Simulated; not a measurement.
KCoF3:

```
CELL_PARAMETERS angstrom
4.07100 0.00000 0.00000
0.00000 4.07100 0.00000
0.00000 0.00000 4.07100
ATOMIC_POSITIONS crystal
Co 0.50000 0.50000 0.50000
K 0.00000 0.00000 0.00000
F 0.50000 0.50000 0.00000
F 0.50000 0.00000 0.50000
F 0.00000 0.50000 0.50000
```

Base run:

* Program: an electronic-structure code
* Functional: PBE
* Potentials or basis: built-in PAW
* Cutoff: 420 eV (not typed: the program's choice for these potentials)
* k mesh: 6 × 6 × 6
* Occupations: fermi-dirac, width 0.05 eV
* Spin: collinear spin, ferromagnetic start
* Starting moments: [1.5, 0.0, 0.0, 0.0, 0.0] μB
* Fixed moment: 1.5 μB

Its results: pressure -1.8 GPa; site moments Co +1.38; K -0.00; F +0.01 μB.

**Question.** The run is repeated on the same cell with these changes: fixed moment from 1.5 μB to 1 μB; moments at the start from [1.5, 0.0, 0.0, 0.0, 0.0] to [1.0, 0.0, 0.0, 0.0, 0.0]. What comes out?

**Answer.** Pressure -2.4 GPa; site moments Co +0.94; K +0.00; F -0.01 μB.

Caveats: the total moment is fixed, so each spin has its own Fermi level; a cell with one magnetic atom can't hold antiferromagnetic order, which such compounds often take; the thresholds are loose for stress.

Cost: of two timed runs behind this (PBE single point; inputs of 5 atoms), the shorter took 4.8 s of wall time and the longer 5 s, on 2 threads of Intel Xeon Platinum 8259CL (Skylake/Cascade Lake). The hosts were shared, and the program was a development build.
